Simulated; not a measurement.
A first try at a check of PAW against all-electron LAPW of BiTe, space group Fm-3m, using the program, Python API.

Contents of `bite.cif`:
```cif
data_BiTe
_cell_length_a 4.574981
_cell_length_b 4.574981
_cell_length_c 4.574981
_cell_angle_alpha 60.00000
_cell_angle_beta 60.00000
_cell_angle_gamma 60.00000
_symmetry_space_group_name_H-M 'P 1'
_symmetry_Int_Tables_number 1
loop_
_symmetry_equiv_pos_as_xyz
'x, y, z'
loop_
_atom_site_label
_atom_site_type_symbol
_atom_site_fract_x
_atom_site_fract_y
_atom_site_fract_z
Bi1 Bi    0.000000    0.000000    0.000000
Te2 Te    0.500000    0.500000    0.500000
```

Script `run_paw_lapw.py`:
```python
"""Checking the PAW result for BiTe with LAPW."""

from dataclasses import dataclass

import dft
from ase.io import read
import numpy as np


@dataclass(frozen=True)
class Settings:
    xc: str = "PBE"
    mesh: tuple[int, ...] = (7, 7, 7)


opts = Settings()


def count_gap(report):
    # lowest empty less highest filled band, counting bands; zero where they overlap
    return max(report.get("gap_by_band_count_ev") or 0.0, 0.0)

atoms = read("bite.cif")
system = dft.Crystal.from_ase(atoms)

base = (
    system.calculation()
    .functional(opts.xc)
    .kpoints(*opts.mesh)
    .smearing("cold", width=0.15)
    .stress()
    .forces()
    .band_table()
)
variants = {
    "PAW": base.pseudopotentials("paw"),
    "LAPW": base.pseudopotentials("all_electron", lapw=True),
}
# totals differ by the cores that each treatment holds, so compare what does not depend on them
rows = []
for label, variant in variants.items():
    rep = variant.run(threads=1).report
    levels = np.array(rep["eigenvalues_ev"][0]) - rep["fermi_energy_ev"]
    print(label, "levels at the first k-point near E_F:", np.round(levels[np.abs(levels) < 5], 3))
    rows.append((label, rep["n_electrons"], np.trace(rep["stress_gpa"]) / 3, count_gap(rep)))
for row in rows:
    print("; ".join(f"{name} = {round(v, 4) if isinstance(v, float) else v}" for name, v in zip(["treatment", "electrons in bands", "P GPa", "gap by band count eV"], row)))
```

Output of `python run_paw_lapw.py`:
```text
Traceback (most recent call last):
  File "run_paw_lapw.py", line 30, in <module>
    .smearing("cold", width=0.15)
     ^^^^^^^^
AttributeError: 'Calculation' object has no attribute 'smearing'
```

Find the fault and give the corrected script.

The fault: the chain has no step of that name. The correction:

```diff
--- before
+++ after
@@ -13,2 +13,4 @@
     mesh: tuple[int, ...] = (7, 7, 7)
+    occupations: str = "cold"
+    width_ev: float = 0.15
 
@@ -29,3 +31,3 @@
     .kpoints(*opts.mesh)
-    .smearing("cold", width=0.15)
+    .occupations(opts.occupations, width=opts.width_ev)
     .stress()
```

After the fix:

```console
$ python run_paw_lapw.py
DeckWarning: basis.ecutwfc = 420 eV, auto-derived from the records' recommended cutoffs: set by Bi (normal level)
PAW levels at the first k-point near E_F: [-2.598 -2.598 -2.598  2.102  2.102  2.102  4.636  4.636]
LAPW levels at the first k-point near E_F: [-2.598 -2.598 -2.598  2.102  2.102  2.102  4.635  4.635  4.635]
treatment = PAW; electrons in bands = 31.0; P GPa = 0.9027; gap by band count eV = 0.0
treatment = LAPW; electrons in bands = 61.0; P GPa = 0.9158; gap by band count eV = 0.0
```
(Warnings from the package without file and line.)

Notes:
- The computed bands are complete only to about 4.6 eV above the Fermi level.
- For a metal this k-point mesh is coarse: on a finer one energies can move by several to tens of meV an atom and pressures by half a GPa or more, differences at one mesh by less.
- A gap by band count of zero or less means overlapping bands, a metal, and at an odd count of electrons it is no gap at all.
- The structure is a deposited one; some such entries were measured under pressure or heat, so a shift against it needn't be the functional's error alone.
- Levels are Kohn-Sham eigenvalues on this mesh, without spin-orbit coupling.
- Pressure is positive in compression; the treatments may keep other shells as core, so totals and counts of electrons can differ.
- Wall time of the script: 20 s on 1 thread of Intel(R) Xeon(R) Platinum 8175M CPU @ 2.50GHz (Skylake/Cascade Lake) (shared host), peak memory 0.57 GiB.
